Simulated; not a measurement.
# Ta₂C: stiffness from a series of strains

```xyz
3
Lattice="3.1059 0.0000 0.0000 -1.5530 2.6898 0.0000 0.0000 0.0000 4.9464" Properties=species:S:1:pos:R:3 pbc="T T T"
Ta    0.0000    1.7932    1.2465
Ta    1.5530    0.8966    3.6999
C     0.0000    0.0000    0.0000
```

Atom numbers follow the list: Ta1, Ta2, C3.

The conventional cell has a = 3.106 Å, b = 3.106 Å, c = 4.946 Å, α = 90.00°, β = 90.00°, γ = 120.00°. Ta (atom 1) is surrounded by 3 C at 2.18 Å. C (atom 3) is surrounded by 6 Ta at 2.18 Å.

The cell comes from COD entry 8101059, which wasn't checked; take it as a given geometry.

No spin–orbit coupling, which matters for the heavy atoms here.

Computed with DFT, LDA, all-electron LAPW, scalar-relativistic.

Sampling and basis: a Γ-centred 15×15×8 k mesh, Fermi–Dirac smearing of 0.03 eV, basis error target 1 meV/atom, no spin polarisation.

The strain is applied along the Cartesian axes of the cell as listed (the other components stay zero). Fractional coordinates are held (clamped ions).

σ is the change of stress from the unstrained cell, whose pressure is -8.39 GPa (positive in compression); in σ tension is positive, so slopes are stress–strain coefficients at that pressure. In a metal the k mesh adds noise.

Only quantities that a quadratic follows smoothly over the whole series are listed; rougher ones are left out.

| εxx = εyy | σzz (GPa) | σxx (GPa) |
| --- | --- | --- |
| -0.0200 | -6.66 | -14.03 |
| 0.0000 | 0.00 | 0.00 |
| 0.0100 | 2.81 | 6.08 |
| 0.0200 | 5.37 | 11.55 |

(1) Fit the series and read off the stiffness at zero strain.

(2) One run, at εxx = εyy = -0.0100, is withheld. Predict its row.

Answers

(1) Least-squares fits y = p0 + p1 x + p2 x² to the rows give σzz (GPa): p1 = 300, p2 = -1600; σxx (GPa): p1 = 639, p2 = -3100. So C13 + C23 = 300 GPa and C11 + C12 = 639 GPa, for these axes.

(2) The fits give -3.18, -6.71; the run gave -3.15, -6.69.

Timing: 5 timed runs behind this (inputs of 3 atoms) needed 3 to 3.3 min of wall time each (median 3.2 min), on one thread of Arm Neoverse V1 or Arm Neoverse V2. Launch command: `dft run input.yaml --threads 1 --pin off --max-ram 4096MiB --backend cpu --events-out ev --progress --plain --runs-dir out`. The hosts were shared with other jobs. The program was a development build.
